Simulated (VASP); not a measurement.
# CdO2 (P-3m1) in VASP: further runs, part 2 of 3

VASP 6.6.1.

**3. Single point, PBE**

INCAR

```
  ALGO = Normal
  EDIFF = 1E-7
  ENCUT = 500
  GGA = PE
  ISIF = 2
  ISMEAR = 0
  LASPH = T
  LCHARG = F
  LREAL = F
  LWAVE = F
  NELM = 80
  PREC = Accurate
  SIGMA = 0.02
```

KPOINTS

```
k-points
0
Gamma
  4 4 3
```

POSCAR

```
CdO2
1.0
    3.4762295762      0.0000000000      0.0000000000
   -1.7381147881      3.0105031223      0.0000000000
    0.0000000000      0.0000000000      4.1480760000
Cd O
1 2
Direct
    0.0000000000      0.0000000000      0.0000000000
    0.3333333333      0.6666666667      0.2442190000
    0.6666666667      0.3333333333      0.7557810000
```

Potentials or basis: VASP PAW PBE potentials, release 64 (Cd_GW, O_GW).

Started as:

```
$ cat potpaw_PBE.64/Cd_GW/POTCAR potpaw_PBE.64/O_GW/POTCAR > POTCAR
$ mpirun -np 1 vasp_std > vasp.out
```

OUTCAR:

```text
EDIFF = 1E-7
   ENCUT = 500
   GGA = PE
   ISIF = 2
   ISMEAR = 0
   LASPH = T
   LREAL = F
   NELM = 80
   PREC = Accurate

 ion  position               nearest neighbor table
   1  0.000  0.000  0.000-   2 2.25   3 2.25   2 2.25   3 2.25   3 2.25   2 2.25
   2  0.333  0.667  0.244-   1 2.25   1 2.25   1 2.25
   3  0.667  0.333  0.756-   1 2.25   1 2.25   1 2.25

  LATTYP: Found a hexagonal cell.
 ALAT       =     3.4762295762
 C/A-ratio  =     1.1932687152

  Lattice vectors:

 A1 = (   3.4762295762,   0.0000000000,   0.0000000000)
 A2 = (  -1.7381147881,   3.0105031223,   0.0000000000)
 A3 = (   0.0000000000,   0.0000000000,   4.1480760000)

Analysis of symmetry for initial positions (statically):
=====================================================================
 Subroutine PRICEL returns:
 Original cell was already a primitive cell.

 Routine SETGRP: Setting up the symmetry group for a
 hexagonal supercell.

 Subroutine GETGRP returns: Found 12 space group operations
 (whereof 12 operations were pure point group operations)
 out of a pool of 24 trial point group operations.

The static configuration has the point symmetry D_3d.

Analysis of symmetry for dynamics (positions and initial velocities):
=====================================================================
 Subroutine PRICEL returns:
 Original cell was already a primitive cell.

 Routine SETGRP: Setting up the symmetry group for a
 hexagonal supercell.

 Subroutine GETGRP returns: Found 12 space group operations
 (whereof 12 operations were pure point group operations)
 out of a pool of 24 trial point group operations.

The dynamic configuration has the point symmetry D_3d.

 Subroutine INISYM returns: Found 12 space group operations
 (whereof 12 operations are pure point group operations),
 and found     1 'primitive' translations

----------------------------------------------------------------------------------------

                                     Primitive cell

  volume of cell :      43.4104

  direct lattice vectors                    reciprocal lattice vectors
     3.476229576  0.000000000  0.000000000     0.287667997  0.166085196  0.000000000
    -1.738114788  3.010503122  0.000000000     0.000000000  0.332170391  0.000000000
     0.000000000  0.000000000  4.148076000     0.000000000  0.000000000  0.241075622

  length of vectors
     3.476229576  3.476229576  4.148076000     0.332170391  0.332170391  0.241075622

  position of ions in fractional coordinates (direct lattice)
     0.000000000  0.000000000  0.000000000
     0.333333333  0.666666667  0.244219000
     0.666666667  0.333333333  0.755781000

  ion indices of the primitive-cell ions
   primitive index   ion index
                 1           1
                 2           2
                 3           3

----------------------------------------------------------------------------------------

 KPOINTS: k-points

Automatic generation of k-mesh.
 Grid dimensions read from file:
 generate k-points for:    4    4    3

 Generating k-lattice:

  Cartesian coordinates                     Fractional coordinates (reciprocal lattice)
     0.071916999  0.041521299  0.000000000     0.250000000  0.000000000  0.000000000
     0.000000000  0.083042598  0.000000000     0.000000000  0.250000000  0.000000000
     0.000000000  0.000000000  0.080358541     0.000000000  0.000000000  0.333333333

  Length of vectors
     0.083042598  0.083042598  0.080358541

  Shift w.r.t. Gamma in fractional coordinates (k-lattice)
     0.000000000  0.000000000  0.000000000

 Subroutine IBZKPT returns following result:
 ===========================================

 Found      9 irreducible k-points:

 Following reciprocal coordinates:
            Coordinates               Weight
  0.000000  0.000000  0.000000      1.000000
  0.250000  0.000000  0.000000      6.000000
  0.500000  0.000000  0.000000      3.000000
  0.250000  0.250000  0.000000      6.000000
  0.000000  0.000000  0.333333      2.000000
  0.250000  0.000000  0.333333      6.000000
  0.000000  0.250000  0.333333      6.000000
  0.500000  0.000000  0.333333      6.000000
  0.250000  0.250000  0.333333     12.000000
   k-points           NKPTS =      9   k-points in BZ     NKDIM =      9   number of bands    NBANDS=     16
   number of dos      NEDOS =    301   number of ions     NIONS =      3
   total plane-waves  NPLWV =  23520
   dimension x,y,z NGX =    28 NGY =   28 NGZ =   30
   dimension x,y,z NGXF=    56 NGYF=   56 NGZF=   60
   ions per type =               1   2
   NGX,Y,Z   is equivalent  to a cutoff of  13.39, 13.39, 12.02 a.u.
   NGXF,Y,Z  is equivalent  to a cutoff of  26.78, 26.78, 24.05 a.u.
 SYSTEM =  unknown system
   PREC   = accura    normal or accurate (medium, high low for compatibility)
   ISTART =      0    job   : 0-new  1-cont  2-samecut
   ICHARG =      2    charge: 1-file 2-atom 10-const
   ISPIN  =      1    spin polarized calculation?
   LNONCOLLINEAR =      F non collinear calculations
   LSORBIT =      F    spin-orbit coupling
   LASPH  =      T    aspherical Exc in radial PAW
   ENCUT  =  500.0 eV  36.75 Ry    6.06 a.u.   6.34  6.34  7.56*2*pi/ulx,y,z
   NELM   =     80;   NELMIN=  2; NELMDL= -5     # of ELM steps
   EDIFF  = 0.1E-06   stopping-criterion for ELM
   LREAL  =      F    real-space projection
   EDIFFG = 0.1E-05   stopping-criterion for IOM
   NSW    =      0    number of steps for IOM
   IBRION =     -1    ionic relax: 0-MD 1-quasi-New 2-CG
   NFREE  =      0    steps in history (QN), initial steepest desc. (CG)
   ISIF   =      2    stress and relaxation
   ISYM   =      2    0-nonsym 1-usesym 2-fastsym
   POTIM  = 0.5000    time-step for ionic-motion
   TEBEG  =    0.0;   TEEND  =   0.0 temperature during run
   PSTRESS=    0.0 pullay stress
   NELECT =      24.0000    total number of electrons
   NUPDOWN=      -1.0000    fix difference up-down
   EMIN   =  10.00;   EMAX   =-10.00  energy-range for DOS
   EFERMI =   0.00;   METHOD = LEGACY
   ISMEAR =     0;   SIGMA  =   0.02  broadening in eV -4-tet -1-fermi 0-gaus
   EFERMI_NEDOS =   21; number of points for ismear=-14 and -15
   IALGO  =     38    algorithm
   IMIX   =      4    mixing-type and parameters
     AMIX     =   0.40;   BMIX     =  1.00
     AMIX_MAG =   1.60;   BMIX_MAG =  1.00
  volume/ion in A,a.u.               =      14.47        97.65
  Fermi-wavevector in a.u.,A,eV,Ry     =   1.343632  2.539097 24.563255  1.805348
  Thomas-Fermi vector in A             =   2.471691
   LORBIT       =      0    0 simple, 1 ext, 2 COOP (PROOUT), +10 PAW based schemes
   GGA     = PE    functional components
   LHFCALC =     F    Hartree Fock is set to
   AEXX    =    0.0000 exact exchange contribution
   IVDW    =     0    specifies the selected vdW correction
   LEPSILON=     F    determine dielectric tensor
   LRPA    =     F    only Hartree local field effects (RPA)
 non-spin polarized calculation
 Gauss-broadening in eV      SIGMA  =   0.02
  energy-cutoff  :      500.00
  volume of cell :       43.41
 maximum number of plane-waves:      1131
 NGX is ok and might be reduce to    28
   NGX = 13   NGY = 13   NGZ = 15

 number of electron      24.0000000 magnetization

 Free energy of the ion-electron system (eV)
  ---------------------------------------------------
  ext. energy  EPLUGINS =         0.00000000
  ---------------------------------------------------
  free energy    TOTEN  =       -10.47757843 eV

  energy without entropy =      -10.47433287  energy(sigma->0) =      -10.47595565

 E-fermi :   0.9808     XC(G=0): -10.1523

 val. band max:        0.9778339539   @ k =   0.2500   0.0000   0.3333
 cond. band min:       0.9998166644   @ k =   0.5000   0.0000   0.3333
 fundamental gap:      0.0219827105
 Fermi energy:         0.9807952752

 k-point     1 :       0.0000    0.0000    0.0000
  band No.  band energies     occupation
      1     -16.1910      2.00000
      2     -14.8004      2.00000
      3      -6.3008      2.00000
      4      -6.3008      2.00000
      5      -5.9406      2.00000
      6      -5.3586      2.00000
[... 8 lines left out ...]
     15       9.5286      0.00000
     16      14.6354      0.00000
[... 135 lines left out ...]
  band No.  band energies     occupation
      1     -15.4382      2.00000
      2     -15.2880      2.00000
      3      -5.8415      2.00000
      4      -5.7531      2.00000
      5      -5.4755      2.00000
      6      -5.2822      2.00000
[... 8 lines left out ...]
     15      10.5349      0.00000
     16      11.7781      0.00000

------------------------ aborting loop because EDIFF is reached ----------------------------------------

  FORCE on cell =-STRESS in cart. coord.  units (eV):
  Direction    XX          YY          ZZ          XY          YZ          ZX
  --------------------------------------------------------------------------------------
  -------------------------------------------------------------------------------------
  Total       -1.7473881     -1.7473881     -1.4843676      0.0000000      0.0000000      0.0000000
  in kB      -64.4919828    -64.4919828    -54.7845133      0.0000000      0.0000000      0.0000000
  external PRESSURE =     -61.2561596 kB  Pullay stress =       0.0000000 kB

 VOLUME and BASIS-vectors are now :
 -----------------------------------------------------------------------------
  energy-cutoff  :      500.00
  volume of cell :       43.41
      direct lattice vectors                 reciprocal lattice vectors
     3.476229576  0.000000000  0.000000000     0.287667997  0.166085196  0.000000000
    -1.738114788  3.010503122  0.000000000     0.000000000  0.332170391  0.000000000
     0.000000000  0.000000000  4.148076000     0.000000000  0.000000000  0.241075622

 POSITION                                       TOTAL-FORCE (eV/Angst)
 -----------------------------------------------------------------------------------
      0.00000      0.00000      0.00000        -0.000000      0.000000      0.000000
     -0.00000      2.00700      1.01304         0.000000      0.000000     -0.088657
      1.73811      1.00350      3.13504        -0.000000     -0.000000      0.088657
 -----------------------------------------------------------------------------------
    total drift:                                0.000000     -0.000000      0.000000

  FREE ENERGIE OF THE ION-ELECTRON SYSTEM (eV)
  ---------------------------------------------------
  free  energy   TOTEN  =       -10.4775784317 eV

  energy  without entropy=      -10.4743328690  energy(sigma->0) =      -10.47595565
```

Run time: 37 s. Hardware: 1 thread of Intel Xeon Platinum 8259CL at 2.50GHz (Skylake/Cascade Lake), shared host; peak memory 0.16 GiB.

Results:

| Item | Value |
| --- | --- |
| Free energy | -10.4776 eV |
| Pressure | -6.1 GPa |
| Largest force | 0.089 eV/Å |
| Band gap on the k mesh | none (metal or under the smearing width) |

Forces on the atoms (eV/Å):
```
Cd   0.000  0.000  0.000
O    0.000  0.000 -0.089
O    0.000  0.000  0.089
```

Caveat: the k mesh is coarse (spacing up to 0.52 Å⁻¹), so the values aren't converged; the cutoff is under 1.25 times the usual one of these potentials, so pressure, stress and relaxed cells hold a basis-set (Pulay) error.

**4. Single point, PBE**

INCAR

```
SYSTEM = CdO2
  ALGO = Fast
  EDIFF = 1E-7
  ENCUT = 400
  GGA = PE
  ISIF = 2
  ISMEAR = 0
  LASPH = .TRUE.
  LCHARG = .FALSE.
  LREAL = .FALSE.
  LWAVE = .FALSE.
  NBANDS = 19
  NELM = 80
  PREC = Accurate
  SIGMA = 0.02
```

KPOINTS

```
k-points
0
G
  4 4 3
  0 0 0
```

POSCAR is that of step 3.

Potentials or basis: VASP PAW PBE potentials, release 64 (Cd_GW, O_GW).

Started as:

```
$ cat potpaw_PBE.64/Cd_GW/POTCAR potpaw_PBE.64/O_GW/POTCAR > POTCAR
$ mpirun -np 1 vasp_std > vasp.out
```

OUTCAR:

```text
SYSTEM = CdO2
   EDIFF = 1E-7
   ENCUT = 400
   GGA = PE
   ISIF = 2
   ISMEAR = 0
   LASPH = .TRUE.
   LREAL = .FALSE.
   NELM = 80
   PREC = Accurate

 ion  position               nearest neighbor table
   1  0.000  0.000  0.000-   2 2.25   3 2.25   2 2.25   3 2.25   3 2.25   2 2.25
   2  0.333  0.667  0.244-   1 2.25   1 2.25   1 2.25
   3  0.667  0.333  0.756-   1 2.25   1 2.25   1 2.25

  LATTYP: Found a hexagonal cell.
 ALAT       =     3.4762295762
 C/A-ratio  =     1.1932687152

  Lattice vectors:

 A1 = (   3.4762295762,   0.0000000000,   0.0000000000)
 A2 = (  -1.7381147881,   3.0105031223,   0.0000000000)
 A3 = (   0.0000000000,   0.0000000000,   4.1480760000)

Analysis of symmetry for initial positions (statically):
=====================================================================
 Subroutine PRICEL returns:
 Original cell was already a primitive cell.

 Routine SETGRP: Setting up the symmetry group for a
 hexagonal supercell.

 Subroutine GETGRP returns: Found 12 space group operations
 (whereof 12 operations were pure point group operations)
[... 150 lines left out ...]

  energy without entropy =      -10.41396959  energy(sigma->0) =      -10.41560342

 E-fermi :   0.9930     XC(G=0): -10.1538

 val. band max:        0.9896782939   @ k =   0.2500   0.0000   0.3333
 cond. band min:       1.0118537646   @ k =   0.5000   0.0000   0.3333
 fundamental gap:      0.0221754708
 Fermi energy:         0.9930002388

 k-point     1 :       0.0000    0.0000    0.0000
  band No.  band energies     occupation
      1     -16.1867      2.00000
      2     -14.7927      2.00000
      3      -6.2948      2.00000
      4      -6.2948      2.00000
      5      -5.9357      2.00000
      6      -5.3550      2.00000
[... 175 lines left out ...]
      6      -5.2774      2.00000
[... 11 lines left out ...]
     18      15.3900      0.00000
     19      16.9146      0.00000

------------------------ aborting loop because EDIFF is reached ----------------------------------------

  FORCE on cell =-STRESS in cart. coord.  units (eV):
  Direction    XX          YY          ZZ          XY          YZ          ZX
  --------------------------------------------------------------------------------------
  -------------------------------------------------------------------------------------
  Total       -3.6644002     -3.6644002     -3.4795697      0.0000000     -0.0000000      0.0000000
  in kB     -135.2443837   -135.2443837   -128.4227248      0.0000000     -0.0000000      0.0000000
  external PRESSURE =    -132.9704974 kB  Pullay stress =       0.0000000 kB

 VOLUME and BASIS-vectors are now :
 -----------------------------------------------------------------------------
  energy-cutoff  :      400.00
  volume of cell :       43.41
      direct lattice vectors                 reciprocal lattice vectors
     3.476229576  0.000000000  0.000000000     0.287667997  0.166085196  0.000000000
    -1.738114788  3.010503122  0.000000000     0.000000000  0.332170391  0.000000000
     0.000000000  0.000000000  4.148076000     0.000000000  0.000000000  0.241075622

 POSITION                                       TOTAL-FORCE (eV/Angst)
 -----------------------------------------------------------------------------------
      0.00000      0.00000      0.00000        -0.000000      0.000000      0.000000
     -0.00000      2.00700      1.01304         0.000000      0.000000     -0.074569
      1.73811      1.00350      3.13504        -0.000000     -0.000000      0.074569
 -----------------------------------------------------------------------------------
    total drift:                                0.000000     -0.000000     -0.000000

  FREE ENERGIE OF THE ION-ELECTRON SYSTEM (eV)
  ---------------------------------------------------
  free  energy   TOTEN  =       -10.4172372645 eV

  energy  without entropy=      -10.4139695850  energy(sigma->0) =      -10.41560342
```

It took 9.7 s on 1 thread of Intel Xeon Platinum 8488C (Sapphire Rapids), shared host; peak memory 0.14 GiB.

The run converged, but a check on its numbers failed (symmetry, net force, bounds or a known fault of this set-up), so they aren't taken as properties of the crystal.

Caveat: the k mesh is coarse (spacing up to 0.52 Å⁻¹), so the values aren't converged; the cutoff lies under the usual one of these potentials, so the numbers hold a large basis-set error.

[end of part 2 of 3]
